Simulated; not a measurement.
The cell is Li2HfN2 (P-3m1) from a database structure; cell and atoms were relaxed with r2SCAN. Space group P-3m1 (No. 164), trigonal; a = 3.244 Å, c = 5.423 Å in the conventional setting, 9.88 Å³ an atom. Li is surrounded by 4 N at 2.07–2.14 Å; Hf is surrounded by 6 N at 2.23 Å; N is surrounded by 4 Li at 2.07–2.14 Å and 3 Hf at 2.23 Å.

```
Li Hf N
1.0
     3.24381    0.00000    0.00000
    -1.62190    2.80922    0.00000
     0.00000    0.00000    5.42288
Li Hf N
2 1 2
Direct
  0.66667 0.33333 0.38347
  0.33333 0.66667 0.61653
  0.00000 0.00000 0.00000
  0.66667 0.33333 0.77842
  0.33333 0.66667 0.22158
```

4 runs of a plane-wave code on this cell differ in the functional (and in the settings that go with it). Levels are in eV from each run's valence top; v1 is the last filled band, c1 the first empty one.

Run A, mean stress 0.0 GPa (compression positive):
```
point     v5     v3     v1    c1    c2    c3
    Γ  -2.93  -0.39   0.00  3.88  3.88  4.40
    M  -3.07  -2.62  -1.25  2.41  6.22  6.60
    K  -3.45  -2.29  -1.44  3.87  5.50  5.50
```

Run B, mean stress -0.5 GPa (compression positive):
```
point     v5     v3     v1    c1    c2    c3
    Γ  -3.12  -0.42   0.00  4.73  4.73  5.22
    M  -3.26  -2.79  -1.36  3.08  7.12  7.66
    K  -3.75  -2.44  -1.58  4.57  6.41  6.41
```

Run C, mean stress -1.8 GPa (compression positive):
```
point     v5     v3     v1    c1    c2    c3
    Γ  -3.21  -0.43   0.00  5.74  5.74  6.29
    M  -3.31  -2.87  -1.39  4.06  8.22  8.71
    K  -3.81  -2.50  -1.64  5.61  7.48  7.48
```

Run D, mean stress -7.2 GPa (compression positive):
```
point     v5     v3     v1    c1    c2    c3
    Γ  -2.89  -0.39   0.00  3.35  3.35  3.77
    M  -3.12  -2.57  -1.24  1.95  5.59  6.03
    K  -3.43  -2.26  -1.41  3.31  4.94  4.94
```

Question: Match the runs to LDA, r2SCAN, HSE06, r2SCAN0.

Answer: A is r2SCAN, B is HSE06, C is r2SCAN0, D is LDA. In order of the gap: LDA 1.75, r2SCAN 2.27, HSE06 2.93, r2SCAN0 3.93 eV. The stress vanishes for r2SCAN, which relaxed the cell.

Spin-unpolarised throughout; all numbers are computed.

Spin-orbit coupling is left out.

The program warns that its thresholds are loose for a hybrid's stress.

The meshes of the hybrids are coarse, so their gaps aren't converged to the digits shown.

Run times: 7 timed runs behind this (inputs of 5 atoms) needed 1.4 to 36 s of wall time each (median 6.3 s), on 4 threads of Intel Xeon 6975P-C (Granite Rapids). For example: LDA single point, 1.7 s; r2SCAN single point, 2.4 s; r2SCAN relaxation, 8.2 s; HSE06 single point, 25 s; r2SCAN0 single point, 36 s. Launch command: `dft run input.yaml --threads 4 --pin off --max-ram 5529MiB --backend cpu --events-out ev --progress --plain --runs-dir out`. This isn't a like-for-like benchmark. The hosts were shared with other jobs. The program was a development build.
